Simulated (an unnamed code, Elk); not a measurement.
RbH: Kohn–Sham core eigenvalues

```yaml
crystal:
  lattice:
    - [0.00000, 3.01850, 3.01850]
    - [3.01850, 0.00000, 3.01850]
    - [3.01850, 3.01850, 0.00000]
  atoms:
    - { symbol: Rb, position: [0.00000, 0.00000, 0.00000] }
    - { symbol: H, position: [0.50000, 0.50000, 0.50000] }
```

Atom numbers follow the list: Rb1, H2.

Conventional cell: a = 6.037 Å, b = 6.037 Å, c = 6.037 Å, α = 90.00°, β = 90.00°, γ = 90.00°. Rb (atom 1) has 6 H at 3.02 Å as nearest neighbours. H (atom 2) is surrounded by 6 Rb at 3.02 Å.

The cell is COD entry 9008709, as deposited and not checked against the literature; nothing was relaxed.

All numbers below come from DFT, PBE, all-electron APW+lo, Dirac cores, scalar-relativistic bands in Elk 11.2.3 with local patches.

Numerical set-up: a Γ-centred 7×7×7 k mesh, Fermi–Dirac smearing of 0.0136 eV, R·Kmax = 8 on the mean sphere radius, lmax = 10, no spin polarisation; local orbitals for empty d or f shells were added to the species files; the unnamed code's LAPW agrees with Elk's plain run of this crystal within 0.15 eV in the gap (where the two part, Elk's levels and gaps are left out).

Levels are Kohn–Sham eigenvalues in eV below the valence-band top. Cores are solved by the Dirac equation on point nuclei, without Breit or QED terms; the bands are scalar-relativistic. These are initial-state values: measured binding energies are usually larger (except deep s levels of the heaviest atoms), while splittings and shifts carry over better.

Rb1 (sphere radius 2.60 bohr, 35.40 e inside): 1s 15022.3, 2s 2001.4, 2p1/2 1814.63, 2p3/2 1753.84, 3s 292.04, 3p1/2 225.15, 3p3/2 216.02, 3d3/2 99.02, 3d5/2 97.47

(1) What are the spin–orbit splittings of the core shells of Rb1?

## Answers

(1) 2p 60.8 eV, 3p 9.1 eV, 3d 1.5 eV.

Wall-clock times with 2 atoms in the input: unnamed code, 4.5 s on one thread of Intel Xeon Platinum 8488C (Sapphire Rapids). The hosts were shared, and the unnamed code was a development build.
